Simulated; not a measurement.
Density of states of Ag$_{3}$Sb (Pmm2, a = 3.226 Å, b = 4.668 Å, c = 5.009 Å, α = 90.00°, β = 90.00°, γ = 90.00°), in states per eV and primitive cell, averaged over bins of 0.4 eV. Computed with DFT PBEsol, scalar-relativistic, plane waves, PAW.

Cutoff 420 eV; k points 14×10×8 on the computed 4-atom cell (Γ-centred); Gaussian smearing, width 0.10 eV; no spin polarisation.

The cell is relaxed at this level. The states (both spins) are summed by tetrahedra on a 21×15×12 mesh at the self-consistent density. Energies are bin centres; the table starts no lower than −8 eV and ends at 6 eV, or lower where the solved bands end.

It is a metal at this level.

```
E − E_F (eV) total Ag 4d Sb 5p Ag 5s Sb 5s
       -7.15   0.28   0.05   0.10   0.12   0.00
       -6.75   1.57   0.51   0.53   0.49   0.03
       -6.35   4.49   2.66   1.02   0.74   0.05
       -5.95   8.44   6.99   0.81   0.57   0.03
       -5.55   9.99   9.16   0.46   0.28   0.03
       -5.15  11.38  10.55   0.45   0.26   0.03
       -4.75  10.70   9.96   0.40   0.22   0.03
       -4.35  12.04  11.46   0.23   0.22   0.05
       -3.95  10.50   9.97   0.19   0.18   0.10
       -3.55   7.46   7.07   0.15   0.11   0.09
       -3.15   2.31   1.55   0.39   0.25   0.08
       -2.75   2.32   1.16   0.60   0.34   0.17
       -2.35   1.29   0.52   0.46   0.19   0.07
       -1.95   1.40   0.48   0.56   0.23   0.07
       -1.55   1.32   0.36   0.56   0.24   0.08
       -1.15   1.33   0.29   0.54   0.30   0.09
       -0.75   1.45   0.25   0.55   0.38   0.09
       -0.35   1.31   0.19   0.50   0.34   0.07
        0.05   1.11   0.15   0.43   0.30   0.07
        0.45   1.10   0.13   0.46   0.29   0.05
        0.85   1.25   0.14   0.53   0.35   0.04
        1.25   1.25   0.11   0.47   0.39   0.06
        1.65   0.99   0.07   0.26   0.41   0.04
        2.05   1.46   0.09   0.37   0.61   0.03
        2.45   1.65   0.09   0.42   0.67   0.02
        2.85   1.64   0.08   0.44   0.62   0.01
        3.25   2.02   0.08   0.51   0.74   0.01
        3.65   1.69   0.06   0.40   0.56   0.01
        4.05   1.83   0.05   0.28   0.50   0.01
        4.45   1.45   0.03   0.18   0.41   0.00
        4.85   1.68   0.03   0.18   0.41   0.00
        5.25   1.54   0.02   0.14   0.33   0.00
        5.65   1.43   0.02   0.12   0.25   0.00
```

The columns after the total are the Löwdin projections on the occupied valence shells of the potentials. The rest of the total lies in shells that are empty in the free atom, which aren't projected, and between the atoms.

Spin-orbit coupling is left out, which matters for the bands of heavy elements.

Cost: 3 timed runs behind this took 1.3 s to 9.2 min of wall time each, on 1 to 4 threads of Arm Neoverse N1 (where recorded). For example: PBEsol single point, 9.2 min on one thread. Launch command of the longest: `dft run input.yaml --threads 1 --pin off --max-ram 2560MiB --backend cpu --events-out ev --progress --plain --runs-dir out`. Some hosts were shared, and the program was a development build.
